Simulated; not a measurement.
**K₂TeBr₆, a database entry at a rescaled volume**

```
Br Te K
1.0
     0.00000    5.43497    5.43497
     5.43497    0.00000    5.43497
     5.43497    5.43497    0.00000
Br Te K
6 1 2
Direct
  0.75180 0.24820 0.24820
  0.24820 0.75180 0.24820
  0.24820 0.75180 0.75180
  0.75180 0.24820 0.75180
  0.24820 0.24820 0.75180
  0.75180 0.75180 0.24820
  0.00000 0.00000 0.00000
  0.25000 0.25000 0.25000
  0.75000 0.75000 0.75000
```

Method: PBE, no spin polarisation; PAW, plane waves to 420 eV, 4×4×4 Γ-centred mesh, fermi-dirac occupations (width 0.1 eV), atoms fixed.

Q: Describe some of the short contacts.

A: Br–Te at 2.70 Å: least valence density 0.43 e/Å³ and ELF 0.50 there. K–Br at 3.84 Å: least valence density 0.02 e/Å³ and ELF 0.01 there, so no covalent bond. These are pseudo-fields; inside the PAW spheres they differ from the all-electron ones.

Q: Which atom feels the largest force, and which way?

A: The largest is on Br5 (and as large on other atoms): 0.25 eV/Å, components (0.00, 0.00, 0.25). It makes 180° with the line to a nearest neighbour, Te7 at 2.70 Å, pointing away from it.

Q: Give the Bader charges.

A: Bader charges in e: K +0.89, Te +1.37, Br -0.53. In the mean Te gives up most and Br takes most.

Q: Is it stable against the elements?

A: -1.02 eV an atom against the elements' usual phases (free molecules for gases, crystals otherwise, with no correction for O₂ or N₂), so it is bound against them; other compounds may still compete. Relaxing would lower it.

Q: Which orbitals make up the band edges?

A: Within 0.7 eV of the edges, the states project mainly on Br p (93 %) below the gap and on Te p (49 %) and Br p (43 %) above it.

Q: Metal or insulator? Give the gap.

A: The gap is 2.00 eV, indirect (the least direct gap found is 2.26 eV).

Q: What does the stress say?

A: The pressure is 0.8 GPa (compression positive), so with the atoms held at these fractions the cell would first expand.

Origin: a database entry at a rescaled volume. Caveats: no spin-orbit coupling, which can shift this gap by tenths of an eV.

The run behind this (9 atoms in its input) needed 54 s on one thread (processor not recorded). The program was a development build.
